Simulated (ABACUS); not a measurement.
Crystal: MgPd.

```
Pd Mg
1.0
     3.16000    0.00000    0.00000
     0.00000    3.16000    0.00000
     0.00000    0.00000    3.16000
Pd Mg
1 1
Direct
  0.50000 0.50000 0.50000
  0.00000 0.00000 0.00000
```

| Item | Value |
| --- | --- |
| Program | ABACUS 3.10.1 |
| Task | single point |
| Functional | PBE |
| Potentials or basis | PseudoDojo NC SR 0.4.1 PBE standard |
| Cutoff | 1143 eV |
| Density cutoff | 4572 eV |
| Basis | plane waves |
| k mesh | 8 × 8 × 8 |
| Occupations | fermi-dirac, width 0.05 eV |
| Spin | no spin polarisation |

On this cell: largest force zero by symmetry; band gap on the k mesh none (metal or under the smearing width).

The same run follows on a disturbed copy (atoms moved at random, drawn with an rms of 0.05 Å):

```
Pd Mg
1.0
     3.16000    0.00000    0.00000
     0.00000    3.16000    0.00000
     0.00000    0.00000    3.16000
Pd Mg
1 1
Direct
  0.49653 0.50663 0.49912
  0.98707 0.00356 0.00154
```

Problem. What changes?

Solution. The energy (extrapolated to zero smearing) moves by +1.3 meV/atom; largest force 0.143 eV/Å; band gap on the k mesh none (metal or under the smearing width).

Forces on the atoms (eV/Å):
```
Pd  -0.132 -0.041  0.035
Mg   0.132  0.041 -0.035
```

Of two timed runs behind this (PBE single point; inputs of 2 atoms), the shorter took 3.5 s of wall time and the longer 23 s, on 4 MPI ranks of AMD EPYC 9R45 (Zen 5). Launch command: `OMP_NUM_THREADS=1 mpirun -np 4 abacus > log`. The hosts were shared with other jobs, which can slow a run.
